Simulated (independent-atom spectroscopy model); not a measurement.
# InPd₃: ion backscattering

Material: InPd₃, density 11.218 g/cm³ (from a DFT-relaxed cell). Simulated ion backscattering from a thin film (Rutherford cross sections with L'Ecuyer screening, mean atomic weights, no energy loss or resonances); ideal resolution, and atoms about as light as the ion give no peak.

Input settings:

```yaml
task: "rbs"
elements: ["In", "Pd"]
counts: [1, 3]
density: 11.218   # g/cm^3
ion: "He"
ion_energy: 2.0   # MeV
scattering_angle: 170   # deg
```

Conditions: 2 MeV ⁴He ions, scattering angle 170°.

```tsv
energy (keV)	assignment	relative intensity	kinematic factor	cross section (b/sr)
1722	Pd	100.0	0.8612	2.75
1741	In	37.8	0.8707	3.12
```
